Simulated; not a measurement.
# NbPd3: response to strain

Aim: deform NbPd3 (zz strain of +2 %) and compute stress, forces and field gradients with LAPW, PAW and all-electron datasets made for the crystal.

Method: DFT LDA, scalar-relativistic.

## Step 1: The structure to begin with

The structure is tetragonal, space group I4/mmm (No. 139). The conventional cell has a = 3.870 Å, b = 3.870 Å, c = 7.960 Å, α = 90.00°, β = 90.00°, γ = 90.00°. Nb (site symmetry 4/mmm) has 12 Pd at 2.74 to 2.78 Å in its first shell of neighbours. Pd (site symmetry -4m2) is surrounded by 8 Pd at 2.74 to 2.78 Å and 4 Nb at 2.78 Å. Around Pd (site symmetry 4/mmm) lie 4 Nb at 2.74 Å and 8 Pd at 2.78 Å.

Coordinates:

```cif
data_structure
_symmetry_space_group_name_H-M 'P 1'
_symmetry_Int_Tables_number 1
_cell_length_a 4.8300
_cell_length_b 4.8300
_cell_length_c 4.8300
_cell_angle_alpha 132.766
_cell_angle_beta 132.766
_cell_angle_gamma 69.022
_cell_volume 59.61
loop_
_atom_site_label
_atom_site_type_symbol
_atom_site_fract_x
_atom_site_fract_y
_atom_site_fract_z
_atom_site_occupancy
Nb1 Nb 0.00000 0.00000 0.00000 1
Pd1 Pd 0.75000 0.25000 0.50000 1
Pd2 Pd 0.25000 0.75000 0.50000 1
Pd3 Pd 0.50000 0.50000 0.00000 1
```

Atoms are numbered in the order of the input: Nb1, Pd2, Pd3, Pd4.

## Step 2: After the deformation

Space group I4/mmm before, I4/mmm after.

## Step 3: All-electron LAPW

Contents of input.yaml:

```yaml
crystal:
  lattice:
    - [-1.935, 1.935, 4.0596]
    - [1.935, -1.935, 4.0596]
    - [1.935, 1.935, -4.0596]
  atoms:
    - { symbol: Nb, position: [0.0, 0.0, 0.0] }
    - { symbol: Pd, position: [0.75, 0.25, 0.5] }
    - { symbol: Pd, position: [0.25, 0.75, 0.5] }
    - { symbol: Pd, position: [0.5, 0.5, 0.0] }
kpoints:
  mp_grid: { grid: [15, 15, 15] }
  band_path:
    path:
      - [0.0, 0.0, 0.0]
      - [0.0, 0.0, 0.5]
      - [0.25, 0.25, 0.25]
      - [0.0, 0.5, 0.0]
      - [0.0, 0.0, 0.0]
      - [0.5, 0.5, -0.5]
      - [0.306798316, 0.693201684, -0.306798316]
      - [-0.306798316, 0.306798316, 0.306798316]
      - [0.0, 0.0, 0.0]
    npoints: 5
scf:
  occupations: { method: fermi_dirac, width: 0.03 }
hamiltonian:
  xc: lda
  pseudopotentials: { kind: all_electron, lapw: { basis_error: 0.0005 } }
output:
  forces: true
  stress: true
  eigenvalues: true
```

Launch:

```bash
$ dft run input.yaml --threads 1 --pin off --max-ram 4096MiB --backend cpu --events-out ev --progress --plain --runs-dir out
```

Log, cut to the lines that bear on the results:

```text
LAPW: plane waves up to 8.716 Å⁻¹, error target 5.0e-4 eV per atom; small_component_spin mean_spin; Nb in spheres of 1.368 Å, 29 of its electrons in bands, Dirac shells []; Pd in spheres of 1.368 Å, 28 of its electrons in bands, Dirac shells []
[...]
Pseudopotentials: kind: all_electron
Pseudopotential: Nb, LAPW, valence charge 29, Koelling and Harmon's equation, gaussian nucleus
Pseudopotential: Pd, LAPW, valence charge 28, Koelling and Harmon's equation, gaussian nucleus
Functional definition: SPW92
[...]
Crystal: 4 atoms, lattice volume = 60.800 Å³
Basis set: ecut = 289.41629669346264 eV, 687 PW (Γ), FFT grids on a1+a3, a2+a3, a3, exchange–correlation at level 2
Bands: 68, of which v1, the nominal top of the filled ones, is band 57 counted from 1 (56 counted from 0)
Symmetry: 16 space group operations
Space group: I4/mmm (ITA 139), of the structure as read, at distance tolerance 3.9e-5 Å
k-points: 288 of 3375
[...]
SCF iter   1: F=—  HF=-515379.237382 eV  |F-HF|=—  |Δ(HF+E_count)|=         —  Δρ=7.91e-2  dr2=5.45e0  ethr=4.82e-3  ⟨swp⟩=2.0  Hψ=121858  notcnv=0
[...]
the basis was enlarged: its passes take 1.2 MiB over the memory plan, 1 of 1 planned eigensolver slots
[...]
SCF iter  12: F=-515373.724122 eV  HF=-515373.724122 eV  |F-HF|=1.12e-7  |Δ(HF+E_count)|=   8.55e-8  Δρ=7.36e-6  dr2=6.95e-8  ethr=1.65e-10  ⟨swp⟩=2.0  Hψ=56945  notcnv=0
[...]
NSCF: frozen V_eff on 41 k-points
SCF converged after 12 iterations
Free energy (F): -515373.724122 eV
[...]
E sigma→0 (E₀):  -515373.720974 eV
Entropy (-TS):   -0.006296 eV (-1.574 meV/atom)
Fermi energy:    22.017337 eV
[...]
--- Forces (eV/Å), atoms counted from 1 ---
  atom   1  Nb     0.00000000     0.00000000    -0.00000000
  atom   2  Pd    -0.00000000     0.00000000     0.00000000
  atom   3  Pd     0.00000000    -0.00000000     0.00000000
  atom   4  Pd    -0.00000000     0.00000000     0.00000000
[...]
--- Stress (GPa, compression-positive) ---
       -7.472893       0.000000       0.000000
        0.000000      -7.472893      -0.000000
        0.000000      -0.000000     -10.739957
  P = ⅓ Tr σ = -8.5619 GPa (-85.619 kbar)
--- Band table (eV; the first three rows and the last of 288) ---
[...]
```

Run time: 8.3 min. Hardware: 1 thread of AMD EPYC 7R43 (Zen 3), shared host; peak memory 2.9 GiB.

In short: pressure -8.56 GPa; no gap.

## Step 4: PAW on the default files

Contents of input.yaml:

```yaml
crystal:
  lattice:
    - [-1.935, 1.935, 4.0596]
    - [1.935, -1.935, 4.0596]
    - [1.935, 1.935, -4.0596]
  atoms:
    - { symbol: Nb, position: [0.0, 0.0, 0.0] }
    - { symbol: Pd, position: [0.75, 0.25, 0.5] }
    - { symbol: Pd, position: [0.25, 0.75, 0.5] }
    - { symbol: Pd, position: [0.5, 0.5, 0.0] }
kpoints:
  mp_grid: { grid: [15, 15, 15] }
scf:
  occupations: { method: fermi_dirac, width: 0.03 }
hamiltonian:
  xc: lda
  pseudopotentials: { kind: paw }
output:
  forces: true
  stress: true
  eigenvalues: true
  efg: { contact_densities: true }
```

Launch:

```bash
$ dft run input.yaml --threads 1 --pin off --max-ram 4096MiB --backend cpu --events-out ev --progress --plain --runs-dir out
```

Log, cut to the lines that bear on the results:

```text
Nb, Pd: output.efg is read without spin–orbit coupling, which moves field gradients at and beside such atoms by some per cent and up to a factor of two; PAW files take it under magnetization.noncollinear and magnetization.spin_orbit
[...]
Pseudopotentials: kind: paw
Pseudopotential: Nb, paw, valence charge 13, recommended cutoff 420 eV (normal)
Pseudopotential: Pd, paw, valence charge 18, recommended cutoff 420 eV (normal)
[... 1 set-up line as earlier in the session ...]
[...]
Crystal: 4 atoms, lattice volume = 60.800 Å³
Basis set: ecut = 420 eV, 1185 PW (Γ)
Bands: 41, of which v1, the nominal top of the filled ones, is band 34 counted from 1 (33 counted from 0)
[... 2 set-up lines as earlier in the session ...]
k-points: 288 of 3375
[...]
--- Stress (GPa, compression-positive) ---
       -7.472332       0.000000       0.000000
        0.000000      -7.472332       0.000000
        0.000000      -0.000000     -10.738869
  P = ⅓ Tr σ = -8.5612 GPa (-85.612 kbar)
--- PAW observables at the nuclei: V_zz in 10²¹ V/m², potentials from the cell's mean, atoms counted from 1 ---
  atom   1  Nb V_zz =    -2.122223   η = 0.0000   by run symmetry: allowed
            electrostatic potential = -6145.815172 V   contact ρ = 538588.063761 e/Å³
  atom   2  Pd V_zz =    +2.254570   η = 0.0000   by run symmetry: allowed
            electrostatic potential = -7255.845976 V   contact ρ = 862114.974834 e/Å³
  atom   3  Pd V_zz =    +2.254570   η = 0.0000   by run symmetry: allowed
            electrostatic potential = -7255.845976 V   contact ρ = 862114.974834 e/Å³
  atom   4  Pd V_zz =   -11.550017   η = 0.0000   by run symmetry: allowed
            electrostatic potential = -7255.831172 V   contact ρ = 862123.120369 e/Å³
--- Band table (eV; the first three rows and the last of 288) ---
[...]
```

Run time: 26 s. Hardware: 1 thread of AMD EPYC 7R43 (Zen 3), shared host; peak memory 0.8 GiB.

Read from it: pressure -8.56 GPa; no gap; Vzz Nb1 -2.12 (η = 0.00), Pd2 2.25 (η = 0.00), Pd4 -11.55 (η = 0.00) (10²¹ V/m²).

## Step 5: Datasets made for this crystal

Edit input.yaml of step 4 so:

```diff
@@ -16,3 +16,3 @@
   xc: lda
-  pseudopotentials: { kind: paw }
+  pseudopotentials: { kind: all_electron, datasets: crystal }
 output:
```

Launch:

```bash
$ dft run input.yaml --threads 1 --pin off --max-ram 4096MiB --backend cpu --events-out ev --progress --plain --runs-dir out
```

Log, cut to the lines that bear on the results:

```text
[...]
Nb, Pd: output.efg is read without spin–orbit coupling, which moves field gradients at and beside such atoms by some per cent and up to a factor of two; PAW files take it under magnetization.noncollinear and magnetization.spin_orbit
[...]
[... 1 set-up line as earlier in the session ...]
Pseudopotential: Nb, paw, valence charge 13, recommended cutoff 260 eV (normal), Koelling and Harmon's equation, gaussian nucleus
Pseudopotential: Pd, paw, valence charge 18, recommended cutoff 260 eV (normal), Koelling and Harmon's equation, gaussian nucleus
[... 1 set-up line as earlier in the session ...]
[...]
Crystal: 4 atoms, lattice volume = 60.800 Å³
Basis set: ecut = 260 eV, 575 PW (Γ)
Bands: 41, of which v1, the nominal top of the filled ones, is band 34 counted from 1 (33 counted from 0)
[... 2 set-up lines as earlier in the session ...]
[...]
--- Stress (GPa, compression-positive) ---
       -7.475457       0.000000       0.000000
        0.000000      -7.475457       0.000000
        0.000000      -0.000000     -10.742120
  P = ⅓ Tr σ = -8.5643 GPa (-85.643 kbar)
--- PAW observables at the nuclei: V_zz in 10²¹ V/m², potentials from the cell's mean, atoms counted from 1 ---
  atom   1  Nb V_zz =    -2.170105   η = 0.0000   by run symmetry: allowed
            electrostatic potential = -6141.808004 V   contact ρ = 538637.088539 e/Å³
  atom   2  Pd V_zz =    +2.236723   η = 0.0000   by run symmetry: allowed
            electrostatic potential = -7251.811605 V   contact ρ = 862105.452417 e/Å³
  atom   3  Pd V_zz =    +2.236723   η = 0.0000   by run symmetry: allowed
            electrostatic potential = -7251.811605 V   contact ρ = 862105.452417 e/Å³
  atom   4  Pd V_zz =   -11.603424   η = 0.0000   by run symmetry: allowed
            electrostatic potential = -7251.787033 V   contact ρ = 862113.694418 e/Å³
--- Band table (eV; the first three rows and the last of 288) ---
[...]
```

It took 3.2 min on 1 thread of AMD EPYC 7R43 (Zen 3), shared host; peak memory 2.1 GiB.

In short: pressure -8.56 GPa; no gap; Vzz Nb1 -2.17 (η = 0.00), Pd2 2.24 (η = 0.00), Pd4 -11.60 (η = 0.00) (10²¹ V/m²).

## Step 6: Stress and forces compared

Stress (GPa, compression positive):

```csv
method,xx,yy,zz,yz,xz,xy
LAPW,-7.47,-7.47,-10.74,0.00,0.00,0.00
PAW,-7.47,-7.47,-10.74,0.00,0.00,0.00
crystal datasets,-7.48,-7.48,-10.74,0.00,0.00,0.00
```

```
          method  pressure (GPa)  Vzz Nb1 (10²¹ V/m²)  Vzz Pd2 (10²¹ V/m²)  Vzz Pd4 (10²¹ V/m²)  SCF cycles, by the record's count
            LAPW           -8.56                    –                    –                    –                                 12
             PAW           -8.56                -2.12                 2.25               -11.55                                  6
crystal datasets           -8.56                -2.17                 2.24               -11.60                                 12
```

## Step 7: Summary of results

| quantity | value |
| --- | --- |
| pressure | LAPW -8.56, PAW -8.56, crystal datasets -8.56 GPa |
| largest shear or deviatoric stress (LAPW) | 2.18 GPa |

The largest part of the stress beyond the pressure is 2.18 GPa in size, in the zz component; the atoms are carried along and not relaxed. No run of the undeformed cell stands beside it, so pressure and stress hold what the given cell had before the change, as far as its symmetry allows. PAW: stress within 0.01 GPa of LAPW. Crystal datasets: stress within 0.01 GPa of LAPW.
